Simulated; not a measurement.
**BaC2 (I4/mmm), stationary points along a deformation path**

These are results of DFT PBE, scalar-relativistic, plane waves, PAW, not measurements. Cutoff 420 eV, Γ-centred 10×10×10 k-points, Gaussian smearing of 0.05 eV. No spin polarisation. Energies are free energies at this smearing, counted from the undisturbed cell; pressure is positive in compression.

Reference structure (as given, not relaxed at this level; it stands at -0.6 GPa, and it needn't be the usual structure):

```xyz
3
Lattice="-2.2035 2.2035 3.6345 2.2035 -2.2035 3.6345 2.2035 2.2035 -3.6345" Properties=species:S:1:pos:R:3 pbc="T T T"
Ba    0.0000    0.0000    0.0000
C     0.0000    0.0000    4.2670
C     0.0000    0.0000    3.0020
```

At fixed volume and fractional coordinates, lengths along (0.000, 0.000, 1.000) are scaled against those across it; ρ is that ratio over its starting value. V = 23.530 Å³/atom. Δσ is the stress along the axis less the mean stress across it (compression positive).

| ρ | ΔE (meV/atom) | Δσ (GPa) | space group |
| --- | --- | --- | --- |
| 0.850 | 390.5 | 54.28 | I4/mmm |
| 0.920 | 91.4 | 24.10 | I4/mmm |
| 0.960 | 19.6 | 10.67 | I4/mmm |
| 1.000 | 0.0 | -0.58 | I4/mmm |
| 1.050 | 31.1 | -12.10 | I4/mmm |
| 1.100 | 107.9 | -21.37 | I4/mmm |
| 1.200 | 350.9 | -34.94 | I4/mmm |

**Question.** How does the stress give the slope of the energy, and where is the energy stationary?

**Answer.** Along the path d ln(length) is 2/3 d ln ρ on the axis and −1/3 d ln ρ across it, so dE/d ln ρ = −(2/3) V Δσ: the energy falls with ρ where Δσ is positive. Δσ vanishes or changes sign between ρ = 0.960 and 1.000, a minimum (near 1.00 by linear interpolation). Pairs of stationary points between two samples would go unseen, and could change a minimum read from distant neighbours into a maximum.

**Question.** Integrate that slope from ρ = 1 to 1.200 by the trapezoid rule.

**Answer.** With V/N in Å³ and 1 eV/Å³ = 160.2 GPa the slopes at ρ = 1.000, 1.050, 1.100, 1.200 are 57, 1185, 2092, 3421 meV/atom per unit of ln ρ. The steps add 30.3 + 76.2 + 239.8 = 346.3 meV/atom, against 350.9 from the energies; the trapezoid rule misses the curvature of the slope within each step.

Forces appear on the atoms along this scan, and letting them relax would lower the energy and soften the response.

Cost: 7 of the runs behind this (PBE single point; inputs of 3 atoms) needed 5.5 to 6.7 s of wall time each (median 5.8 s), on one thread (processor not recorded). The program was a development build.
